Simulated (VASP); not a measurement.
Here is a VASP 6.6.1 calculation.

Contents of INCAR:

```
ALGO     = Fast           # electronic algorithm
EDIFF    = 1E-7           # SCF threshold, eV
ENCUT    = 520            # plane-wave cutoff, eV
GGA      = PE             # functional
ISIF     = 2              # what is computed and relaxed
ISMEAR   = 0              # smearing method
LASPH    = T              # aspherical terms in the spheres
LCHARG   = F              # write CHGCAR
LREAL    = F              # projectors in reciprocal space
LWAVE    = F              # write WAVECAR
NBANDS   = 64             # bands
NELM     = 100            # most SCF steps
PREC     = Accurate       # precision mode
SIGMA    = 0.012          # smearing width, eV
```

The input KPOINTS:

```
k-points
0
Gamma
  8 5 2
```

Contents of POSCAR:

```
Te2W
1.0
    3.4960000000      0.0000000000      0.0000000000
    0.0000000000      6.2820000000      0.0000000000
    0.0000000000      0.0000000000     14.0700000000
W Te
4 8
Direct
    0.0000000000      0.9005000000      0.5000000000
    0.5000000000      0.0995000000      0.0000000000
    0.5000000000      0.5414000000      0.5149000000
    0.0000000000      0.4586000000      0.0149000000
    0.5000000000      0.8002000000      0.3600000000
    0.0000000000      0.1998000000      0.8600000000
    0.0000000000      0.8517000000      0.1107000000
    0.5000000000      0.1483000000      0.6107000000
    0.5000000000      0.3559000000      0.1551000000
    0.0000000000      0.6441000000      0.6551000000
    0.0000000000      0.2941000000      0.4035000000
    0.5000000000      0.7059000000      0.9035000000
```

Potentials or basis: VASP PAW PBE potentials, release 64 (W_sv, Te).

Launch:

```bash
$ cat potpaw_PBE.64/W_sv/POTCAR potpaw_PBE.64/Te/POTCAR > POTCAR
$ mpirun -np 1 vasp_std > vasp.out
```

(1) Predict the pressure.

(2) Estimate the band gap on the k mesh.

Results:

(1) 2.6 GPa.

(2) none (metal or under the smearing width).

Caveat: this functional lacks dispersion, which binds the layers, so the pressure and a relaxed spacing across them are unreliable.

Timing: the PBE single point behind this (12 atoms in its input) needed 14 min on one MPI rank of Intel Xeon 6975P-C (Granite Rapids). The host was shared with other jobs.
